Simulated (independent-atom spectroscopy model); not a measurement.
**X-ray fluorescence of SrAlH₅**

Material: SrAlH₅, density 2.706 g/cm³ (from a DFT-relaxed cell). Calculated with the Sherman equation for a thick sample under monochromatic light: primary fluorescence only, ideal detector. Only a fixed set of main lines is modelled (Kα, Kβ; from Sc Lℓ, Lη, Lα, Lβ1-4,6,15, Lγ1-3; from Gd Mα and Mβ, which are rough), and Siegbahn partners within 80 eV are merged at their weighted mean. Lines under 1 keV or 0.3 % are left out.

Conditions: 59.54 keV photons, incidence 30°, take-off 60° from the surface.

```
energy (keV)  assignment  relative intensity  depth (μm)
      14.142    Sr Kα1,2               100.0         130
      15.832    Sr Kβ1,3                20.2         170
      16.085      Sr Kβ2                 2.7         170
```

The depth is the 1/e sampling depth of each line in this geometry.

No peak is listed for Al, H: its lines are not excited, lie outside the range or fall under the cut.
